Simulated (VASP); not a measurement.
# GaSb (P6_3mc) in VASP: notebook

The runs below take GaSb through single point, with r2SCAN.

Program: VASP 6.6.1. These are calculated values, not measurements. Logs are shortened: lines on timing, memory, paths and dates and some standing lists are left out, and cuts for length are marked.

## Step 1: The crystal as given

Symmetry: P6_3mc, No. 186, hexagonal system. The conventional cell has a = 4.321 Å, b = 4.321 Å, c = 7.133 Å, α = 90.00°, β = 90.00°, γ = 120.00°. Ga (site symmetry 3m) is surrounded by 4 Sb at 2.65 to 2.66 Å. Sb (site symmetry 3m) has 4 Ga at 2.65 to 2.66 Å as nearest neighbours.

Measurements of this composition are mostly on another form, of space group No. 216.

## Step 2: Single point, r2SCAN

Input file POSCAR:

```
GaSb
1.0
    4.3205190200      0.0000000000      0.0000000000
   -2.1602595100      3.7416792300      0.0000000000
    0.0000000000      0.0000000000      7.1329654700
Ga Sb
2 2
Direct
    0.6666666667      0.3333333333      0.5006830800
    0.3333333333      0.6666666667      0.0006831000
    0.6666666667      0.3333333333      0.8742169200
    0.3333333333      0.6666666667      0.3742169200
```

Input file INCAR.step1:

```
  PREC = Accurate
  ENCUT = 520
  ISMEAR = 0
  SIGMA = 0.01
  LREAL = F
  LASPH = T
  NELM = 100
  NBANDS = 26
  GGA = PE
  ALGO = Normal
  EDIFF = 1E-4
  LWAVE = T
  LCHARG = F
```

Input file INCAR.step2:

```
  PREC = Accurate
  ENCUT = 520
  EDIFF = 1E-6
  ISMEAR = 0
  SIGMA = 0.01
  LREAL = F
  LASPH = T
  NELM = 100
  ALGO = Normal
  ISIF = 2
  LWAVE = F
  LCHARG = F
  METAGGA = R2SCAN
  LMIXTAU = T
  NBANDS = 26
  ISTART = 1
```

Input file KPOINTS:

```
Automatic mesh
0
Gamma
  5 5 3
```

Potentials or basis: VASP PAW PBE potentials, release 64 (Ga_d, Sb).

The run is started by

```
cat potpaw_PBE.64/Ga_d/POTCAR potpaw_PBE.64/Sb/POTCAR > POTCAR
cp INCAR.step1 INCAR
mpirun -np 1 vasp_std > vasp.out
cp INCAR.step2 INCAR
mpirun -np 1 vasp_std > vasp.out
```

OUTCAR:

```text
PREC = Accurate
   ENCUT = 520
   EDIFF = 1E-6
   ISMEAR = 0
   LREAL = F
   LASPH = T
   NELM = 100
   ISIF = 2
   METAGGA = R2SCAN
   ISTART = 1

 ion  position               nearest neighbor table
   1  0.667  0.333  0.501-   4 2.65   4 2.65   4 2.65   3 2.66
   2  0.333  0.667  0.001-   3 2.65   3 2.65   3 2.65   4 2.66
   3  0.667  0.333  0.874-   2 2.65   2 2.65   2 2.65   1 2.66
   4  0.333  0.667  0.374-   1 2.65   1 2.65   1 2.65   2 2.66

  LATTYP: Found a hexagonal cell.
 ALAT       =     4.3205190200
 C/A-ratio  =     1.6509510633

  Lattice vectors:

 A1 = (   4.3205190200,   0.0000000000,   0.0000000000)
 A2 = (  -2.1602595100,   3.7416792300,   0.0000000000)
 A3 = (   0.0000000000,   0.0000000000,   7.1329654700)

Analysis of symmetry for initial positions (statically):
=====================================================================
 Subroutine PRICEL returns:
 Original cell was already a primitive cell.

 Routine SETGRP: Setting up the symmetry group for a
 hexagonal supercell.

 Subroutine GETGRP returns: Found 12 space group operations
 (whereof  6 operations were pure point group operations)
 out of a pool of 24 trial point group operations.

The static configuration has the point symmetry C_3v.
 The point group associated with its full space group is C_6v.

Analysis of symmetry for dynamics (positions and initial velocities):
=====================================================================
 Subroutine PRICEL returns:
 Original cell was already a primitive cell.

 Routine SETGRP: Setting up the symmetry group for a
 hexagonal supercell.

 Subroutine GETGRP returns: Found 12 space group operations
 (whereof  6 operations were pure point group operations)
 out of a pool of 24 trial point group operations.

The dynamic configuration has the point symmetry C_3v.
 The point group associated with its full space group is C_6v.

 Subroutine INISYM returns: Found 12 space group operations
 (whereof  6 operations are pure point group operations),
 and found     1 'primitive' translations

----------------------------------------------------------------------------------------

                                     Primitive cell

  volume of cell :     115.3115

  direct lattice vectors                    reciprocal lattice vectors
     4.320519020  0.000000000  0.000000000     0.231453674  0.133629841  0.000000000
    -2.160259510  3.741679230  0.000000000     0.000000000  0.267259682  0.000000000
     0.000000000  0.000000000  7.132965470     0.000000000  0.000000000  0.140194146

  length of vectors
     4.320519020  4.320519021  7.132965470     0.267259682  0.267259682  0.140194146

  position of ions in fractional coordinates (direct lattice)
     0.666666667  0.333333333  0.500683080
     0.333333333  0.666666667  0.000683100
     0.666666667  0.333333333  0.874216920
     0.333333333  0.666666667  0.374216920

  ion indices of the primitive-cell ions
   primitive index   ion index
                 1           1
                 2           2
                 3           3
                 4           4

----------------------------------------------------------------------------------------

 KPOINTS: Automatic mesh

Automatic generation of k-mesh.
 Grid dimensions read from file:
 generate k-points for:    5    5    3

 Generating k-lattice:

  Cartesian coordinates                     Fractional coordinates (reciprocal lattice)
     0.046290735  0.026725968  0.000000000     0.200000000 -0.000000000  0.000000000
     0.000000000  0.053451936  0.000000000     0.000000000  0.200000000  0.000000000
     0.000000000  0.000000000  0.046731382     0.000000000  0.000000000  0.333333333

  Length of vectors
     0.053451936  0.053451936  0.046731382

  Shift w.r.t. Gamma in fractional coordinates (k-lattice)
     0.000000000  0.000000000  0.000000000

 Subroutine IBZKPT returns following result:
 ===========================================

 Found     10 irreducible k-points:

 Following reciprocal coordinates:
            Coordinates               Weight
  0.000000  0.000000  0.000000      1.000000
  0.200000 -0.000000  0.000000      6.000000
  0.400000 -0.000000  0.000000      6.000000
  0.200000  0.200000  0.000000      6.000000
  0.400000  0.200000  0.000000      6.000000
  0.000000  0.000000  0.333333      2.000000
  0.200000 -0.000000  0.333333     12.000000
  0.400000 -0.000000  0.333333     12.000000
  0.200000  0.200000  0.333333     12.000000
  0.400000  0.200000  0.333333     12.000000
   k-points           NKPTS =     10   k-points in BZ     NKDIM =     10   number of bands    NBANDS=     26
   number of dos      NEDOS =    301   number of ions     NIONS =      4
   total plane-waves  NPLWV =  55296
   dimension x,y,z NGX =    32 NGY =   32 NGZ =   54
   dimension x,y,z NGXF=    64 NGYF=   64 NGZF=  108
   ions per type =               2   2
   NGX,Y,Z   is equivalent  to a cutoff of  12.31, 12.31, 12.59 a.u.
   NGXF,Y,Z  is equivalent  to a cutoff of  24.63, 24.63, 25.17 a.u.
 SYSTEM =  unknown system
   PREC   = accura    normal or accurate (medium, high low for compatibility)
   ISTART =      1    job   : 0-new  1-cont  2-samecut
   ICHARG =      0    charge: 1-file 2-atom 10-const
   ISPIN  =      1    spin polarized calculation?
   LNONCOLLINEAR =      F non collinear calculations
   LSORBIT =      F    spin-orbit coupling
   LASPH  =      T    aspherical Exc in radial PAW
   ENCUT  =  520.0 eV  38.22 Ry    6.18 a.u.   8.03  8.03 13.26*2*pi/ulx,y,z
   NELM   =    100;   NELMIN=  2; NELMDL=  0     # of ELM steps
   EDIFF  = 0.1E-05   stopping-criterion for ELM
   LREAL  =      F    real-space projection
[... 7 lines left out ...]
   TEBEG  =    0.0;   TEEND  =   0.0 temperature during run
   PSTRESS=    0.0 pullay stress
   NELECT =      36.0000    total number of electrons
   NUPDOWN=      -1.0000    fix difference up-down
   EMIN   =  10.00;   EMAX   =-10.00  energy-range for DOS
   EFERMI =   0.00;   METHOD = LEGACY
   ISMEAR =     0;   SIGMA  =   0.01  broadening in eV -4-tet -1-fermi 0-gaus
   EFERMI_NEDOS =   21; number of points for ismear=-14 and -15
   IALGO  =     38    algorithm
   IMIX   =      4    mixing-type and parameters
     AMIX     =   0.40;   BMIX     =  1.00
     AMIX_MAG =   1.60;   BMIX_MAG =  1.00
  volume/ion in A,a.u.               =      28.83       194.54
  Fermi-wavevector in a.u.,A,eV,Ry     =   1.110584  2.098700 16.781387  1.233397
  Thomas-Fermi vector in A             =   2.247137
   LORBIT       =      0    0 simple, 1 ext, 2 COOP (PROOUT), +10 PAW based schemes
   METAGGA = R2SCAN    functional components
   LHFCALC =     F    Hartree Fock is set to
   AEXX    =    0.0000 exact exchange contribution
   IVDW    =     0    specifies the selected vdW correction
   LEPSILON=     F    determine dielectric tensor
   LRPA    =     F    only Hartree local field effects (RPA)
 non-spin polarized calculation
 Gauss-broadening in eV      SIGMA  =   0.01
  energy-cutoff  :      520.00
  volume of cell :      115.31
 maximum number of plane-waves:      3120
   NGX = 17   NGY = 17   NGZ = 27

 number of electron      36.0000004 magnetization

 Free energy of the ion-electron system (eV)
  ---------------------------------------------------
  ext. energy  EPLUGINS =         0.00000000
  ---------------------------------------------------
  free energy    TOTEN  =       -75.08599044 eV

  energy without entropy =      -75.08599044  energy(sigma->0) =      -75.08599044

 E-fermi :   4.8471     XC(G=0):  -9.6783

 val. band max:        4.7349307512   @ k =   0.0000   0.0000   0.0000
 cond. band min:       5.1139726067   @ k =   0.0000   0.0000   0.0000
 fundamental gap:      0.3790418555
 Fermi energy:         4.8471149950

 k-point     1 :       0.0000    0.0000    0.0000
  band No.  band energies     occupation
      1     -10.9100      2.00000
      2     -10.8818      2.00000
      3     -10.8776      2.00000
      4     -10.8775      2.00000
      5     -10.8688      2.00000
      6     -10.8688      2.00000
[... 18 lines left out ...]
     25       9.3692      0.00000
     26      10.7536      0.00000

 k-point     2 :       0.2000   -0.0000    0.0000
  band No.  band energies     occupation
      1     -10.9160      2.00000
      2     -10.8891      2.00000
      3     -10.8771      2.00000
      4     -10.8735      2.00000
      5     -10.8638      2.00000
      6     -10.8637      2.00000
[... 18 lines left out ...]
     25      10.3724      0.00000
     26      10.7485      0.00000

 k-point     3 :       0.4000   -0.0000    0.0000
  band No.  band energies     occupation
      1     -10.9245      2.00000
      2     -10.9072      2.00000
      3     -10.8705      2.00000
      4     -10.8683      2.00000
      5     -10.8563      2.00000
      6     -10.8563      2.00000
[... 18 lines left out ...]
     25      11.6993      0.00000
     26      12.6196      0.00000

 k-point     4 :       0.2000    0.2000    0.0000
  band No.  band energies     occupation
      1     -10.9215      2.00000
      2     -10.9035      2.00000
      3     -10.8705      2.00000
      4     -10.8702      2.00000
      5     -10.8591      2.00000
      6     -10.8581      2.00000
[... 18 lines left out ...]
     25      10.4108      0.00000
     26      11.7973      0.00000

 k-point     5 :       0.4000    0.2000    0.0000
  band No.  band energies     occupation
      1     -10.9225      2.00000
      2     -10.9135      2.00000
      3     -10.8691      2.00000
      4     -10.8652      2.00000
      5     -10.8573      2.00000
      6     -10.8555      2.00000
[... 18 lines left out ...]
     25      11.8888      0.00000
     26      12.1416      0.00000

 k-point     6 :       0.0000    0.0000    0.3333
  band No.  band energies     occupation
      1     -10.9030      2.00000
      2     -10.8889      2.00000
      3     -10.8756      2.00000
      4     -10.8756      2.00000
      5     -10.8713      2.00000
      6     -10.8712      2.00000
[... 18 lines left out ...]
     25       8.8020      0.00000
     26      11.3851      0.00000

 k-point     7 :       0.2000   -0.0000    0.3333
  band No.  band energies     occupation
      1     -10.9099      2.00000
      2     -10.8969      2.00000
      3     -10.8729      2.00000
      4     -10.8712      2.00000
      5     -10.8667      2.00000
      6     -10.8663      2.00000
[... 18 lines left out ...]
     25      10.0706      0.00000
     26      10.8432      0.00000

 k-point     8 :       0.4000   -0.0000    0.3333
  band No.  band energies     occupation
      1     -10.9199      2.00000
      2     -10.9113      2.00000
      3     -10.8677      2.00000
      4     -10.8652      2.00000
      5     -10.8607      2.00000
      6     -10.8591      2.00000
[... 18 lines left out ...]
     25      11.8223      0.00000
     26      12.9072      0.00000

 k-point     9 :       0.2000    0.2000    0.3333
  band No.  band energies     occupation
      1     -10.9168      2.00000
      2     -10.9077      2.00000
      3     -10.8685      2.00000
      4     -10.8673      2.00000
      5     -10.8621      2.00000
      6     -10.8607      2.00000
[... 18 lines left out ...]
     25      10.1616      0.00000
     26      11.4633      0.00000

 k-point    10 :       0.4000    0.2000    0.3333
  band No.  band energies     occupation
      1     -10.9195      2.00000
      2     -10.9149      2.00000
      3     -10.8656      2.00000
      4     -10.8643      2.00000
      5     -10.8606      2.00000
      6     -10.8584      2.00000
[... 18 lines left out ...]
     25      11.5531      0.00000
     26      12.5801      0.00000

------------------------ aborting loop because EDIFF is reached ----------------------------------------

  FORCE on cell =-STRESS in cart. coord.  units (eV):
  Direction    XX          YY          ZZ          XY          YZ          ZX
  --------------------------------------------------------------------------------------
  -------------------------------------------------------------------------------------
  Total        0.1494024      0.1494024     -0.0936124      0.0000000      0.0000000      0.0000000
  in kB        2.0758486      2.0758486     -1.3006833      0.0000000      0.0000000      0.0000000
  external PRESSURE =       0.9503380 kB  Pullay stress =       0.0000000 kB

 VOLUME and BASIS-vectors are now :
 -----------------------------------------------------------------------------
  energy-cutoff  :      520.00
  volume of cell :      115.31
      direct lattice vectors                 reciprocal lattice vectors
     4.320519020  0.000000000  0.000000000     0.231453674  0.133629841  0.000000000
    -2.160259510  3.741679230  0.000000000     0.000000000  0.267259682  0.000000000
     0.000000000  0.000000000  7.132965470     0.000000000  0.000000000  0.140194146

 POSITION                                       TOTAL-FORCE (eV/Angst)
 -----------------------------------------------------------------------------------
      2.16026      1.24723      3.57136        -0.000000      0.000000     -0.004867
     -0.00000      2.49445      0.00487         0.000000     -0.000000     -0.004867
      2.16026      1.24723      6.23576        -0.000000      0.000000      0.004867
     -0.00000      2.49445      2.66928         0.000000      0.000000      0.004867
 -----------------------------------------------------------------------------------
    total drift:                                0.000000      0.000001      0.013072

  FREE ENERGIE OF THE ION-ELECTRON SYSTEM (eV)
  ---------------------------------------------------
  free  energy   TOTEN  =       -75.0859904380 eV

  energy  without entropy=      -75.0859904380  energy(sigma->0) =      -75.08599044
```

It took 2.1 min on 1 thread of AMD EPYC 7R13 (Zen 3), shared host; peak memory 0.22 GiB.

What came out:

```
Free energy            : -75.0860 eV
Pressure               : 0.1 GPa
Largest force          : 0.005 eV/Å
Band gap on the k mesh : 0.38 eV, direct
```

Forces in eV/Å, atoms in the order of the input:
```
Ga   0.000  0.000 -0.005
Ga   0.000  0.000 -0.005
Sb   0.000  0.000  0.005
Sb   0.000  0.000  0.005
```

Stress tensor (GPa, compression positive):
```
 0.21  0.00  0.00
 0.00  0.21  0.00
 0.00  0.00 -0.13
```

Caveat: the PAW data sets were made with another functional, which shifts forces and pressure a little; spin-orbit coupling is left out, which moves the levels of the heavy elements; an odd mesh through Γ misses points on the zone boundary, where band edges often lie. r2SCAN opens gaps a little over a GGA but as a rule still falls short of measured ones.

## Step 3: Single point, r2SCAN

POSCAR is that of step 2.

Input file INCAR.step1:

```
ALGO = Normal
EDIFF = 1E-4
ENCUT = 520
GGA = PE
ISMEAR = 0
LASPH = True
LCHARG = False
LREAL = False
LWAVE = True
NBANDS = 26
NELM = 100
PREC = Accurate
SIGMA = 0.01
```

Input file INCAR.step2:

```
ALGO = Normal
EDIFF = 1E-7
ENCUT = 520
ISIF = 2
ISMEAR = 0
ISTART = 1
LASPH = True
LCHARG = False
LMIXTAU = True
LREAL = False
LWAVE = False
METAGGA = R2SCAN
NBANDS = 26
NELM = 100
PREC = Accurate
SIGMA = 0.01
```

Input file KPOINTS:

```
k-points
0
Gamma
  5 5 3
```

Potentials or basis: VASP PAW PBE potentials, release 64 (Ga_d, Sb).

The run is started by

```
cat potpaw_PBE.64/Ga_d/POTCAR potpaw_PBE.64/Sb/POTCAR > POTCAR
cp INCAR.step1 INCAR
mpirun -np 1 vasp_std > vasp.out
cp INCAR.step2 INCAR
mpirun -np 1 vasp_std > vasp.out
```

Wall time 2.7 min (1 thread of AMD EPYC 7R13 (Zen 3), shared host); peak memory 0.22 GiB.

Results (log left out):

```yaml
Free_energy: -75.0860 eV
Pressure: 0.1 GPa
Largest_force: 0.005 eV/Å
Band_gap_on_the_k_mesh: 0.38 eV, direct
```

Forces in eV/Å, atoms in the order of the input:
```
Ga   0.000  0.000 -0.005
Ga   0.000  0.000 -0.005
Sb   0.000  0.000  0.005
Sb   0.000  0.000  0.005
```

Stress tensor (GPa, compression positive):
```
 0.21  0.00  0.00
 0.00  0.21  0.00
 0.00  0.00 -0.13
```

Levels at points of the mesh, in eV from the valence-band top:
```
           k point  band 15  band 16  band 17  band 18  band 19  band 20  band 21  band 22
(0.00, 0.00, 0.00)    -1.33    -0.22     0.00     0.00     0.38     0.41     2.71     2.71
```

Caveat: the PAW data sets were made with another functional, which shifts forces and pressure a little; spin-orbit coupling is left out, which moves the levels of the heavy elements; an odd mesh through Γ misses points on the zone boundary, where band edges often lie.
